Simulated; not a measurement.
Superlattices of relaxed bulk VN (Fm-3m, 8.72 Å³/atom, gap on the mesh 0.00 eV) and VO in the same structure; m/n counts planes of the exchanged element, first for VN. Cell and atoms are relaxed, and the formation energy counts from both relaxed end members.

Theory: DFT PBE, scalar-relativistic, plane waves, PAW.

Settings: cutoff 420 eV, Γ-centred mesh 12×12×4 on the computed 12-atom cell, Gaussian smearing of 0.10 eV; no spin polarisation.

Start (5/1 along [001]):

```
CELL_PARAMETERS angstrom
2.91883 0.00000 0.00000
0.00000 2.91883 0.00000
0.00000 0.00000 12.38357
ATOMIC_POSITIONS crystal
V 0.00000 0.00000 0.00000
V 0.50000 0.50000 0.16667
N 0.00000 0.00000 0.16667
N 0.50000 0.50000 0.00000
V 0.00000 0.00000 0.33333
V 0.50000 0.50000 0.50000
N 0.00000 0.00000 0.50000
N 0.50000 0.50000 0.33333
V 0.00000 0.00000 0.66667
V 0.50000 0.50000 0.83333
O 0.00000 0.00000 0.83333
N 0.50000 0.50000 0.66667
```

Question: What does the relaxation give?

Answer: The free energy falls by 25 meV/atom.

| Property | Result |
| --- | --- |
| formation energy (meV/atom) | -30.6 |
| volume (Å³/atom) | 8.85 |
| gap on the mesh (eV) | 0 |

Relaxed structure:
```yaml
crystal:
  lattice:
    - [2.90709, 0.00000, 0.00000]
    - [0.00000, 2.90709, 0.00000]
    - [0.00000, 0.00000, 12.56649]
  atoms:
    - { symbol: V, position: [0.00000, 0.00000, 0.01887] }
    - { symbol: V, position: [0.50000, 0.50000, 0.16738] }
    - { symbol: N, position: [0.00000, 0.00000, 0.17210] }
    - { symbol: N, position: [0.50000, 0.50000, 0.99618] }
    - { symbol: V, position: [0.00000, 0.00000, 0.33333] }
    - { symbol: V, position: [0.50000, 0.50000, 0.49928] }
    - { symbol: N, position: [0.00000, 0.00000, 0.49456] }
    - { symbol: N, position: [0.50000, 0.50000, 0.33333] }
    - { symbol: V, position: [0.00000, 0.00000, 0.64779] }
    - { symbol: V, position: [0.50000, 0.50000, 0.83333] }
    - { symbol: O, position: [0.00000, 0.00000, 0.83333] }
    - { symbol: N, position: [0.50000, 0.50000, 0.67049] }
```

Spin polarisation was left out, and a magnetic state may lie lower.

Small energy differences in metals hang on the k mesh (about 10 mJ/m² or 1 to 2 meV/atom on the mesh of the relaxation).

Time: 4.2 min on 2 threads of Arm Neoverse V2, on a shared host, peak memory 0.73 GiB.